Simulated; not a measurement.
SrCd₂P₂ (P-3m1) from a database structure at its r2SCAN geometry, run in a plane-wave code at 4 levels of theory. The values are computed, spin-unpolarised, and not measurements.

The LDA input:
```yaml
crystal:
  lattice:
    - [4.3562649116, 0.0, 0.0]
    - [-2.1781324558, 3.772636079, 0.0]
    - [0.0, 0.0, 7.2999998737]
  atoms:
    - { symbol: Sr, position: [0.0, 0.0, 0.0] }
    - { symbol: Cd, position: [0.3333333333, 0.6666666667, 0.6348376986] }
    - { symbol: Cd, position: [0.6666666667, 0.3333333333, 0.3651623014] }
    - { symbol: P, position: [0.6666666667, 0.3333333333, 0.7455942832] }
    - { symbol: P, position: [0.3333333333, 0.6666666667, 0.2544057168] }
kpoints:
  mp_grid: { grid: [12, 12, 4] }
  band_path:
    path:
      - [0.0, 0.0, 0.0]
      - [0.5, 0.0, 0.0]
      - [0.3333333333, 0.3333333333, 0.0]
      - [0.0, 0.0, 0.5]
      - [0.5, 0.0, 0.5]
      - [0.3333333333, 0.3333333333, 0.5]
    npoints: 1
hamiltonian:
  xc: lda
scf:
  occupations: { method: fixed }
  n_extra_bands: 5
output:
  forces: true
  stress: true
  eigenvalues: true
```

Main results, then, where recorded, the levels near the gap in eV from the Fermi energy (columns number the bands from 0), one row a point of the path (Γ, M, K, A, L, H):
```
Crystal: 5 atoms, lattice volume = 119.973 Å³
Symmetry: 12 space group operations
Space group: P-3m1 (ITA 164)
```
```
Basis set: ecut = 420 eV, 2371 PW (Γ)
k-points: 69 of 576
SCF 1 converged in 7 iterations: F = -21135.091489 eV  dr2 = 6.43e-8
Free energy (F): -21135.091489 eV
Fermi energy:    9.159897 eV
--- Forces (eV/Å), atoms counted from 1 ---
  atom   1  Sr      0.00000      0.00000      0.00000
  atom   2  Cd      0.00000      0.00000    -0.00467
  atom   3  Cd      0.00000      0.00000      0.00467
  atom   4  P       0.00000      0.00000    -0.10811
  atom   5  P       0.00000      0.00000      0.10811
--- Stress (GPa, compression-positive) ---
       -4.211454       0.000000       0.000000
        0.000000      -4.211454       0.000000
        0.000000       0.000000      -4.130714
  P = ⅓ Tr σ = -4.1845 GPa (-41.845 kbar)
```
```tsv
band_25	band_26	band_27	band_28	band_29	band_30	band_31	band_32
-1.141	-1.141	-0.099	0.000	0.000	0.558	0.789	2.391
-3.963	-2.473	-1.985	-1.927	-1.287	1.121	2.608	2.902
-4.399	-3.662	-1.979	-1.979	-1.716	2.933	2.933	2.984
-1.781	-0.729	-0.729	-0.604	-0.604	0.731	1.658	2.990
-4.566	-2.323	-2.226	-0.946	-0.868	1.389	1.950	1.990
-4.490	-3.200	-2.414	-1.584	-1.584	2.242	2.242	4.121
```

With LDA the gap is 0.56 eV and direct, at Γ.

r2SCANh. Against the first input these blocks differ (the band path and keys that only write files left aside):
```yaml
kpoints:
  mp_grid: { grid: [6, 6, 2] }
hamiltonian:
  xc: r2scanh
```

```
Basis set: ecut = 500 eV, 3021 PW (Γ)
k-points: 14 of 72
SCF 1 stopped early in 5 iterations: F = -21613.563556 eV  dr2 = 3.85e-5
SCF 2 converged in 7 iterations: F = -21613.094452 eV  dr2 = 2.47e-8
hybrid outer 1: dexx = +9.661e-4 eV, tail = 7.05e-7 eV
SCF 3 converged in 3 iterations: F = -21613.094456 eV  dr2 = 4.98e-10
hybrid outer 2: dexx = +4.204e-9 eV, tail = 1.29e-9 eV, Δε = 2.83e-4 eV, ΔF = 2.11e-4 eV/Å
Free energy (F): -21613.094456 eV
Fermi energy:    9.031921 eV
--- Forces (eV/Å), atoms counted from 1 ---
  atom   1  Sr      0.00000      0.00000      0.00000
  atom   2  Cd      0.00000      0.00000    -0.00278
  atom   3  Cd      0.00000      0.00000      0.00278
  atom   4  P       0.00000      0.00000    -0.02833
  atom   5  P       0.00000      0.00000      0.02833
--- Stress (GPa, compression-positive) ---
       -0.250033       0.000000       0.000000
        0.000000      -0.250033       0.000000
        0.000000       0.000000      -0.162575
  P = ⅓ Tr σ = -0.2209 GPa (-2.209 kbar)
```
```tsv
band_25	band_26	band_27	band_28	band_29	band_30	band_31	band_32
-1.183	-1.183	-0.096	0.000	0.000	1.677	1.808	3.390
-4.101	-2.625	-2.094	-1.969	-1.349	1.997	3.624	3.939
-4.545	-3.824	-2.082	-2.082	-1.850	3.917	4.034	4.034
-1.801	-0.729	-0.729	-0.637	-0.637	1.810	2.670	3.998
-4.750	-2.426	-2.330	-1.023	-0.948	2.296	2.824	3.110
-4.653	-3.368	-2.524	-1.672	-1.672	3.236	3.236	5.202
```

With r2SCANh the gap is 1.68 eV and direct, at Γ. The mean stress, -0.2 GPa, is small, and the program warns that its thresholds are loose for a hybrid's stress.

Q: In the first input these blocks are replaced (the band path and keys that only write files left aside):
```yaml
kpoints:
  mp_grid: { grid: [6, 6, 2] }
hamiltonian:
  xc: hse06
```
What comes out?

A:
```
Basis set: ecut = 420 eV, 2371 PW (Γ)
k-points: 14 of 72
SCF 1 stopped early in 5 iterations: F = -21567.564281 eV  dr2 = 3.15e-6
Exchange kernel: α = 0.2500, screened, ω = 0.2079 Å⁻¹, Wigner–Seitz truncation, v(0) = 1039.0999 eV·Å³, q-mesh 6×6×2
SCF 2 stopped early in 7 iterations: F = -21578.765747 eV  dr2 = 3.58e-6
hybrid outer 1: dexx = +1.850e-2 eV, tail = 5.28e-5 eV
SCF 3 converged in 4 iterations: F = -21578.765824 eV  dr2 = 1.27e-9
hybrid outer 2: dexx = +6.079e-7 eV, tail = 4.71e-8 eV, Δε = 2.96e-3 eV, ΔF = 1.43e-2 eV/Å
SCF 4 converged in 2 iterations: F = -21578.765825 eV  dr2 = 1.84e-10
hybrid outer 3: dexx = +9.595e-10 eV, tail = 4.15e-10 eV, Δε = 1.61e-4 eV, ΔF = 2.75e-4 eV/Å
Free energy (F): -21578.765825 eV
Fermi energy:    9.044025 eV
--- Forces (eV/Å), atoms counted from 1 ---
  atom   1  Sr      0.00000      0.00000      0.00000
  atom   2  Cd      0.00000      0.00000      0.00324
  atom   3  Cd      0.00000      0.00000    -0.00324
  atom   4  P       0.00000      0.00000      0.00143
  atom   5  P       0.00000      0.00000    -0.00143
--- Stress (GPa, compression-positive) ---
       -0.013242       0.000000       0.000000
        0.000000      -0.013242       0.000000
        0.000000       0.000000      -0.003106
  P = ⅓ Tr σ = -0.0099 GPa (-0.099 kbar)
```
```tsv
band_25	band_26	band_27	band_28	band_29	band_30	band_31	band_32
-1.217	-1.217	-0.085	0.000	0.000	1.484	1.713	3.278
-4.205	-2.698	-2.142	-2.016	-1.372	1.881	3.502	3.835
-4.649	-3.916	-2.139	-2.139	-1.891	3.770	3.963	3.963
-1.872	-0.742	-0.742	-0.661	-0.661	1.710	2.542	3.899
-4.892	-2.476	-2.378	-1.047	-0.965	2.159	2.701	2.957
-4.768	-3.435	-2.602	-1.701	-1.701	3.091	3.091	5.127
```
The HSE06 gap is direct at Γ: 1.48 eV. The mean stress, 0.0 GPa, is small, and the program warns that its thresholds are loose for a hybrid's stress.

DDH-PBE0. Against the first input these blocks differ (the band path and keys that only write files left aside):
```yaml
crystal:
  # lattice and atoms as above
  host: atoms
kpoints:
  mp_grid: { grid: [6, 6, 2] }
hamiltonian:
  xc:
    exchange: pbe
    correlation: pbe
    exx: { coeff: inverse_dielectric }
```

```
ε∞ on k-mesh 6×6×4 of a primitive cell: xx 11.7732, yy 11.7732, zz 10.5200; 3/Tr ε∞, of that cell with its empty space = 0.08806348936235146
Basis set: ecut = 420 eV, 2371 PW (Γ)
k-points: 14 of 72
SCF 1 stopped early in 4 iterations: F = -21567.567081 eV  dr2 = 5.58e-5
SCF 2 converged in 8 iterations: F = -21571.073050 eV  dr2 = 2.22e-8
hybrid outer 1: dexx = +1.386e-3 eV, tail = 9.59e-7 eV
SCF 3 converged in 3 iterations: F = -21571.073059 eV  dr2 = 2.71e-10
hybrid outer 2: dexx = +4.769e-9 eV, tail = 6.96e-10 eV, Δε = 3.15e-4 eV, ΔF = 5.47e-4 eV/Å
Free energy (F): -21571.073059 eV
Fermi energy:    9.188311 eV
--- Forces (eV/Å), atoms counted from 1 ---
  atom   1  Sr      0.00000      0.00000      0.00000
  atom   2  Cd      0.00000      0.00000      0.01078
  atom   3  Cd      0.00000      0.00000    -0.01078
  atom   4  P       0.00000      0.00000      0.06608
  atom   5  P       0.00000      0.00000    -0.06608
--- Stress (GPa, compression-positive) ---
        0.512492       0.000000       0.000000
        0.000000       0.512492       0.000000
        0.000000       0.000000       0.436849
  P = ⅓ Tr σ = 0.4873 GPa (4.873 kbar)
```
```tsv
band_25	band_26	band_27	band_28	band_29	band_30	band_31	band_32
-1.168	-1.168	-0.092	0.000	0.000	1.205	1.433	3.016
-4.035	-2.566	-2.044	-1.956	-1.324	1.692	3.225	3.542
-4.471	-3.753	-2.044	-2.044	-1.793	3.567	3.608	3.608
-1.809	-0.733	-0.733	-0.623	-0.623	1.411	2.279	3.611
-4.672	-2.382	-2.283	-0.990	-0.913	1.958	2.518	2.660
-4.575	-3.290	-2.484	-1.633	-1.633	2.847	2.847	4.814
```

The DDH-PBE0 gap is direct at Γ: 1.20 eV. The mean pressure at these positions is +0.5 GPa, compression counted positive. The stress of a hybrid is loosely converged here.

The hybrids run on coarser meshes, which limits their stresses and small splittings of levels.

Totals of different functionals can't be compared.

The runs are scalar-relativistic, without spin-orbit coupling.

Timing: 8 timed runs behind this (inputs of 5 atoms) took 5.1 s to 4 min of wall time each (median 40 s), on 4 threads of Arm Neoverse V2. For example: LDA single point, 5.1 s; PBE band structure, 8.2 s; PBE relaxation, 8.2 s; r2SCAN relaxation, 21 s; HSE06 single point, 60 s; r2SCANh single point, 78 s. Launch command: `dft run input.yaml --threads 4 --pin off --max-ram 5529MiB --backend cpu --events-out ev --progress --plain --runs-dir out`. The times give a sense of scale, and aren't a controlled comparison. The machines were shared, so the times are rough. The program was a development build.
